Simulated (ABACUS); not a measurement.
**Cu3N in ABACUS: the effect of functional**

Crystal: Cu3N.

```xyz
4
Lattice="3.8322 0.0000 0.0000 0.0000 3.8322 0.0000 0.0000 0.0000 3.8322" Properties=species:S:1:pos:R:3 pbc="T T T"
Cu    0.0000    0.0000    1.9161
Cu    0.0000    1.9161    0.0000
Cu    1.9161    0.0000    0.0000
N     0.0000    0.0000    0.0000
```

The cell isn't the ideal one: volume scaled by 1.02.

Alike in all runs:

* Program: ABACUS 3.10.1
* Task: equation of state
* Potentials or basis: SG15 ONCV 1.2 PBE
* Cutoff: 1252 eV
* Density cutoff: 5007 eV
* Basis: plane waves
* k mesh: 5 × 5 × 5
* Occupations: fermi-dirac, width 0.05 eV
* Spin: no spin polarisation

```csv
functional,gap on the mesh (eV),pressure (GPa)
LDA,1.27,-11.3
PBEsol,1.23,-6.2
revPBE,?,?
RPBE,1.24,3.9
```

What does the run with functional revPBE give?

gap on the mesh 1.24 eV; pressure 2.8 GPa.

Caveats: the potentials were made for another functional, which shifts forces and pressure; an odd mesh through Γ misses points on the zone boundary, where band edges often lie.

Runs at the PBE level aren't shown here.

Wall time of the runs with 4 atoms in the input: LDA equation of state, 46 s; RPBE equation of state, 53 s; revPBE equation of state, 69 s; PBEsol equation of state, 76 s. They ran on 4 MPI ranks of AMD EPYC 7571. The times give a sense of scale, and aren't a controlled comparison. The hosts were shared, so the times are rough.
